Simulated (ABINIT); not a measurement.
The system is SnAs.

```
CELL_PARAMETERS angstrom
0.00000 2.84050 2.84050
2.84050 0.00000 2.84050
2.84050 2.84050 0.00000
ATOMIC_POSITIONS crystal
Sn 0.00000 0.00000 0.00000
As 0.50000 0.50000 0.50000
```

Program: ABINIT 10.8.3 (patched build). Alike in all runs: task band structure; potentials or basis JTH PAW PBE v2.0; cell as given; k mesh 8 × 8 × 8; cutoff (eV) 599; smearing fermi-dirac 0.05 eV.

Question: Order these runs on this cell by their pressure, lowest first.
A. level BLYP; spin off
B. level RPBE; spin off
C. level WC; spin SOC, no magnetisation

Answer: C (1.8 GPa), B (6.6 GPa), A (10.2 GPa).

Caveats: the PAW data sets were made with another functional, which shifts forces and pressure a little.

Runs at the PBE level aren't shown here.

Run times: 3 timed runs behind this (inputs of 2 atoms) needed 1.8 to 7.7 min of wall time each, on one thread of Arm Neoverse V2. The hosts were shared with other jobs.
